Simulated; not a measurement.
**Structures of LiNbO3: which is lowest?**

Plane-wave DFT with scalar-relativistic PAW potentials, cutoff 420 eV, Γ-centred meshes chosen by cell and gap, Gaussian smearing with energies taken to zero width. Every cell was relaxed (cell and atoms) in a run of its own, within the symmetry of its start. Functional: LDA.

Relaxed structures (starts from databases or built by putting these elements on another compound's sites):
A. C2/m, 10 atoms in the computed cell, a = 4.971 Å, b = 9.537 Å, c = 4.929 Å, β = 102.9°; sites (symmetry × multiplicity) Li 2 × 4, Nb 2 × 4, O 1 × 8 + m × 4; start: database
B. R-3, 10 atoms in the computed cell, a = 5.146 Å, c = 13.859 Å; sites (symmetry × multiplicity) Li 3. × 6, Nb 3. × 6, O 1 × 18; start: database
C. R-3c, 10 atoms in the computed cell, a = 5.124 Å, c = 13.555 Å; sites (symmetry × multiplicity) Li 32 × 6, Nb -3. × 6, O .2 × 18; start: database
D. R3c, 10 atoms in the computed cell, a = 5.068 Å, c = 13.687 Å; sites (symmetry × multiplicity) Li 3. × 6, Nb 3. × 6, O 1 × 18; start: database
E. C2/c, 20 atoms in the computed cell, a = 5.555 Å, b = 8.619 Å, c = 9.596 Å, β = 93.7°; sites (symmetry × multiplicity) Li 2 × 4 + 2 × 4, Nb 1 × 8, O 1 × 8 + 1 × 8 + 1 × 8; start: database

Q: Rank them by energy. Could pressure change the order?

A:
```csv
structure,group,E − E(lowest) (meV/atom),V (Å³/atom),gap on mesh (eV)
D,R3c,0.0,10.15,3.51
C,R-3c,26.1,10.27,2.63
B,R-3,40,10.59,3.97
E,C2/c,63,11.46,3.65
A,C2/m,67,11.39,3.55
```

D is lowest, 26 meV/atom under C. The lowest is also the densest of these, so pressure wouldn't bring one of the others in at first order. Other structures may lie lower than all of these, and vibrations aren't counted.

Time and hardware: 5 timed runs behind this (LDA cell relaxation; inputs of 10 to 20 atoms) took 4.9 to 53 s of wall time each (median 32 s), on 2 to 4 threads of Intel Xeon 6975P-C (Granite Rapids). Launch command of the longest: `dft run input.yaml --threads 4 --pin off --max-ram 10240MiB --backend cpu --events-out ev --progress --plain --runs-dir out`. The hosts were shared, and the program was a development build.
